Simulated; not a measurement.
Method: DFT PBE, scalar-relativistic, plane waves, PAW. All cells share a 420 eV cutoff and Γ-centred k meshes spaced about 0.3 Å⁻¹ or finer (0.25 for metals, 2π included). No spin polarisation.

Relaxed structures of KMgF3, with energies over the first row. Coordination counts F atoms around K and Mg (those within 1.25 times the shortest such distance or 1.15 times the sum of covalent radii, 1.27 where that leaves under three; a plus sign parts nearer from farther groups).

```json
{"#": "1", "form": "cubic perovskite type, Pm-3m", "sites": "K 1b; Mg 1a; F 3d", "V (Å³/atom)": "13.3", "coordination": "K 12, Mg 6", "ΔE (meV/atom)": "0"}
{"#": "2", "form": "R-3m", "sites": "K 3a, 6c; Mg 3b, 6c; F 18h, 9e", "V (Å³/atom)": "14.7", "coordination": "K 12, Mg 6", "ΔE (meV/atom)": "52"}
{"#": "3", "form": "P2/m", "sites": "K 1b; Mg 1c; F 2m, 1f", "V (Å³/atom)": "13.8", "coordination": "K 10, Mg 6", "ΔE (meV/atom)": "97"}
{"#": "4", "form": "hexagonal perovskite (2H) type, P6_3/mmc", "sites": "K 2d; Mg 2a; F 6h", "V (Å³/atom)": "15.8", "coordination": "K 6+6, Mg 6", "ΔE (meV/atom)": "105"}
```

A further structure, relaxed alike:

```cif
data_structure
_symmetry_space_group_name_H-M 'Cmcm'
_symmetry_Int_Tables_number 63
_cell_length_a 3.1458
_cell_length_b 11.2532
_cell_length_c 7.7538
_cell_angle_alpha 90.000
_cell_angle_beta 90.000
_cell_angle_gamma 90.000
_cell_volume 274.49
loop_
_atom_site_label
_atom_site_type_symbol
_atom_site_symmetry_multiplicity
_atom_site_Wyckoff_symbol
_atom_site_fract_x
_atom_site_fract_y
_atom_site_fract_z
_atom_site_occupancy
K1 K 4 c 0.50000 0.24379 0.75000 1
Mg1 Mg 4 a 0.00000 0.00000 0.50000 1
F1 F 4 c 0.00000 0.04867 0.75000 1
F2 F 8 f 0.50000 0.11558 0.04179 1
```

Question: Where does it fall in the ranking, and at what energy?

Answer: It falls between rows 2 and 3, 69 meV/atom above row 1, with space group Cmcm (No. 63) and 13.7 Å³/atom. Counting F atoms around K and Mg, this cell has K 8, Mg 6 and row 1 has K 12, Mg 6. K has 8 F at 2.68–2.75 Å, 2 K at 3.15 Å, 1 F at 3.43 Å, 2 Mg at 3.47 Å and 4 Mg at 3.71 Å; around Mg lie 6 F at 2.01–2.07 Å, 2 Mg at 3.15 Å, 2 K at 3.47 Å and 4 K at 3.71 Å; F on a site of symmetry m2m is surrounded by 2 Mg at 2.01 Å and 2 K at 2.70 Å; F on a site of symmetry m is surrounded by 2 Mg at 2.07 Å, 1 F at 2.68 Å and 3 K at 2.68–2.75 Å.

With atoms moved at random, row 1 and the further cell came back. Row 2, row 3 and row 4 had no clear such test and can be saddle points. Row 1 has the structure into which a cell as deposited in COD relaxes.

Wall times, where recorded: PBE cell relaxation (6 runs, 5 to 15 atoms), 13 s to 5.1 min each on one thread; PBE phonon run, 3.1 min on 3 threads. They ran on Arm Neoverse N1. Launch command of the longest: `dft run input.yaml --threads 1 --pin off --max-ram 2560MiB --backend cpu --events-out ev --progress --plain --runs-dir out`. This isn't a like-for-like benchmark. The hosts were shared, so the times are rough. The program was a development build.
